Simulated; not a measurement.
# FeB4: further runs on the relaxed cell

The task here is to estimate one member of a computed series from the others.

Program: an electronic-structure code. Level of theory: DFT PBE, scalar-relativistic, plane waves, PAW. These are calculated values, not measurements.

1 further run of the same task is left out (set aside as unsound or not needed).

## The starting structure

It takes space group Pnnm (No. 58, orthorhombic). Conventional cell: a = 4.519 Å, b = 5.279 Å, c = 3.006 Å, α = 90.00°, β = 90.00°, γ = 90.00°. Around Fe (site symmetry 2/m) lie 12 B at 2.00 to 2.25 Å. B (site symmetry m) is surrounded by 4 B at 1.70 to 1.88 Å and 3 Fe at 2.00 to 2.13 Å. B (site symmetry m) has 5 B at 1.70 to 1.98 Å and 3 Fe at 2.10 to 2.25 Å as nearest neighbours.

As a file:

```
CELL_PARAMETERS angstrom
4.51873 0.00000 0.00000
0.00000 5.27895 0.00000
0.00000 0.00000 3.00553
ATOMIC_POSITIONS crystal
Fe 0.00000 0.00000 0.00000
Fe 0.50000 0.50000 0.50000
B 0.24906 0.31285 0.00000
B 0.75094 0.68715 0.00000
B 0.74906 0.18715 0.50000
B 0.25094 0.81285 0.50000
B 0.33891 0.12690 0.50000
B 0.66109 0.87310 0.50000
B 0.83891 0.37310 0.00000
B 0.16109 0.62690 0.00000
```

It is the result of an earlier relaxation at this level (volume 7.17 Å³/atom; gap on the mesh: none (metal)).

Set-up of the first run:

Contents of input.yaml:

```yaml
crystal:
  lattice:
    - [4.4730871079, 0.0, 0.0]
    - [0.0, 5.2256283926, 0.0]
    - [0.0, 0.0, 2.9751709726]
  atoms:
    - { symbol: Fe, position: [0.0, 0.0, 0.0] }
    - { symbol: Fe, position: [0.5, 0.5, 0.5] }
    - { symbol: B, position: [0.2490645766, 0.3128547325, 0.0] }
    - { symbol: B, position: [0.7509354234, 0.6871452675, 0.0] }
    - { symbol: B, position: [0.7490645766, 0.1871452675, 0.5] }
    - { symbol: B, position: [0.2509354234, 0.8128547325, 0.5] }
    - { symbol: B, position: [0.3389137814, 0.1269040954, 0.5] }
    - { symbol: B, position: [0.6610862186, 0.8730959046, 0.5] }
    - { symbol: B, position: [0.8389137814, 0.3730959046, 0.0] }
    - { symbol: B, position: [0.1610862186, 0.6269040954, 0.0] }
basis:
  ecutwfc: 420
kpoints:
  mp_grid: { grid: [8, 8, 12] }
hamiltonian:
  xc: pbe
scf:
  occupations: { method: gaussian, width: 0.1 }
output:
  forces: true
  stress: true
  eigenvalues: true
relax:
  adjacent_minimum: "off"
  f_tol: 0.01
  max_steps: 30
  cell: { stress_tol: 0.1, fix: [volume] }
```

Run with:

```
dft run input.yaml --threads 2 --pin off --max-ram 5120MiB --backend cpu --events-out ev --progress --plain --runs-dir out
```

Among the steps run: Point at V/V0 = 0.97; The cell scaled to 1.03 of its volume; Volume × 0.94; Point at V/V0 = 1.06; The cell scaled to 0.91 of its volume; Volume × 1.10; Point at V/V0 = 0.88.

One of the session's tables, all rows but one given; the rest of the session is left out.

It belongs to the step «Fit of the equation of state». 

```
volume (Å³/atom)  energy above the lowest point (meV/atom)  pressure (GPa)
           6.309                                     105.8           43.94
           6.524                                      56.3           30.34
           6.739                                         ?               ?
           6.954                                       5.6            8.62
           7.169                                       0.0           -0.03
           7.385                                       5.2           -7.48
           7.600                                      19.7          -13.86
           7.886                                      51.1          -20.99
```

Estimate the missing values for volume (Å³/atom) = 6.739.

Worked estimate for «energy above the lowest point (meV/atom)». A straight line through the neighbours (6.524, 56.3) and (6.954, 5.6) gives 56.3 + (5.6 − 56.3) × (6.739 − 6.524) / (6.954 − 6.524) = 30.9; a parabola fitted to 4 rows on both sides gives 23.6.

As computed: energy above the lowest point (meV/atom): 23.7; pressure (GPa): 18.67. In «energy above the lowest point (meV/atom)» the line misses by +7.2 and the parabola by -0.1.

Limits of these values: Spin polarisation is off in the runs that give these values; a magnetic solution could lie lower.

Timing: 7 of the runs behind this (PBE fixed-volume relaxation; inputs of 10 atoms) needed 61 to 89 s of wall time each (median 65 s), on 2 threads of Arm Neoverse V2. The hosts were shared with other jobs. The program was a development build.
